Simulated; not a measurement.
**TiSi under changes of volume**

One of the cells (14.630 Å³/atom); the others are scaled copies at fixed shape and fractional positions:

```
Ti Si
1.0
     1.81618   -2.11762    0.00000
     1.81618    2.11762    0.00000
     0.00000    0.00000    3.80393
Ti Si
1 1
Direct
  0.50000 0.50000 0.00000
  0.00000 0.00000 0.50000
```

The cell comes from a database or a generator and needn't be the stable form of this composition.

```yaml
Program: an electronic-structure code
Functional: r2SCAN
Potentials_or_basis: all-electron LAPW, scalar-relativistic
Cutoff: 240 eV (chosen from the basis error)
Basis_error_allowed: 0.001 eV/atom
k_mesh: 10 × 10 × 7
Occupations: fermi-dirac, width 0.05 eV
Spin: no spin polarisation
```

```tsv
volume (Å³/atom)	energy over the lowest point (meV/atom)	pressure (GPa)
13.752	15.45	7.6
14.045	4.72	4.2
14.337	0.00	1.0
14.630	?	?
14.922	6.54	-4.4
15.215	16.82	-6.8
15.508	31.17	-8.9
```

What does the run at 14.630 Å³/atom give?

Energy over the lowest point 0.78 meV/atom; pressure -1.9 GPa.

Worked out: A Birch-Murnaghan fit of order 3 (a polynomial in V^(-2/3)) to the other rows has its minimum at 14.44 Å³/atom with B0 = V·E''(V) = 143 GPa and B' = 3.9 at fixed shape and positions, which overstates the stiffness. It gives 0.80 meV/atom at 14.630 Å³/atom, against the run's 0.78, and -dE/dV = -1.8 GPa, against -1.9.

Energies are extrapolated to zero smearing.

Run times: 7 timed runs behind this (r2SCAN single point; inputs of 2 atoms) took 13 to 18 s of wall time each (median 15 s), on one thread of Intel Xeon Platinum 8488C (Sapphire Rapids). Launch command: `dft run input.yaml --threads 1 --pin off --max-ram 3072MiB --backend cpu --events-out ev --progress --plain --runs-dir out`. The hosts were shared with other jobs. The program was a development build.
